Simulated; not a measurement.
LaTe:

```xyz
2
Lattice="0.0000 3.2180 3.2180 3.2180 0.0000 3.2180 3.2180 3.2180 0.0000" Properties=species:S:1:pos:R:3 pbc="T T T"
La    0.0000    0.0000    0.0000
Te    3.2180    3.2180    3.2180
```

| Property | Result |
| --- | --- |
| Program | unnamed code |
| Task | single point |
| Functional | PBEsol |
| Potentials or basis | built-in PAW |
| Cutoff | 420 eV (not typed: the program's choice for these potentials) |
| k mesh | 7 × 7 × 7 |
| Occupations | fermi-dirac, width 0.05 eV |
| Spin | no spin polarisation |

On this cell: pressure -1.2 GPa; largest force zero by symmetry; band gap on the k mesh none (metal or under the smearing width).

The same run follows on a disturbed copy (atoms moved at random, drawn with an rms of 0.05 Å):

```
La Te
1.0
     0.00000    3.21800    3.21800
     3.21800    0.00000    3.21800
     3.21800    3.21800    0.00000
La Te
1 1
Direct
  0.99319 0.00874 0.00306
  0.48979 0.50318 0.50677
```

Problem. What does the disturbed cell give?

Solution. The energy (extrapolated to zero smearing) moves by +1.2 meV/atom; pressure -1.2 GPa; largest force 0.162 eV/Å; band gap on the k mesh none (metal or under the smearing width).

Forces in eV/Å, atoms in the order of the input:
```
La  -0.033  0.006 -0.159
Te   0.033 -0.006  0.159
```

Caveats: the PAW data sets come from PBE, with cores solved anew for the run's functional, which leaves a small shift of forces and pressure.

Cost: of two timed runs behind this (PBEsol single point; inputs of 2 atoms), the shorter took 2.4 s of wall time and the longer 16 s, on 2 threads of Arm Neoverse V1. Launch command: `dft run input.yaml --threads 2 --pin off --max-ram 5632MiB --backend cpu --events-out ev --progress --plain --runs-dir out`. The hosts were shared with other jobs. The program was a development build.
